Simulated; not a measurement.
Be on a Zn site in ZnO, calculated

All numbers are calculated (PBE, no spin polarisation, no spin-orbit coupling; PAW set soft_2, 420 eV, k-mesh 2×2×2 shifted by half a step), not measured.

The relaxed host crystal (Kohn–Sham gap 0.74 eV):

```
CELL_PARAMETERS angstrom
3.27939 0.00000 0.00000
-1.63969 2.84003 0.00000
0.00000 0.00000 5.29318
ATOMIC_POSITIONS crystal
Zn 0.66667 0.33333 0.50060
Zn 0.33333 0.66667 0.00060
O 0.66667 0.33333 0.87971
O 0.33333 0.66667 0.37971
```

Supercell of 36 atoms, rows of the matrix [[-1,-2,-1],[-1,1,-1],[2,1,-1]] times the cell vectors; Be on a Zn site at (0.667, 0.333, 0.501) in fractions of the cell above. Atoms are relaxed at the host's cell.

Distances from the Be atom (Å), by shell of the perfect crystal:

| shell | perfect crystal | relaxed, charge 0 |
| --- | --- | --- |
| 4 O | 2.00 | 1.74 (1.72 to 1.74) |
| 12 Zn | 3.27 (3.25 to 3.28) | 3.20 (3.16 to 3.23) |
| 1 O | 3.29 | 3.33 |

```csv
charge,gap of the cell on the mesh (eV),carriers
0,2.03,none in the bands
```

On this mesh the host's own supercell has a gap of 1.98 eV.

Formation energy of the neutral defect: -1.88 eV, taking atoms from and to the elements' standard states (no corrections for gases), so it belongs to those chemical potentials alone.

A negative value doesn't mean that the atoms enter by themselves: with the elements as reservoirs, compounds of them would form first.

Caveats: semilocal functionals make gaps too small, which shifts levels too; small supercell, so energies and levels can be off by tenths of an eV; the atoms kept the symmetry of the start, so a distorted state could lie lower.

Run times: 4 of the runs behind this (inputs of 4 to 36 atoms) needed 1.8 to 32 s of wall time each, on 8 threads of Arm Neoverse V1. Among them: PBE single point (36 atoms), 5 s; PBE cell relaxation (4 atoms), 7 s; PBE relaxation (36 atoms), 32 s. Launch command: `dft run input.yaml --threads 8 --pin off --max-ram 16384MiB --backend cpu --events-out ev --progress --plain --runs-dir out`. This isn't a like-for-like benchmark. The machines were shared with other jobs. The program was a development build.
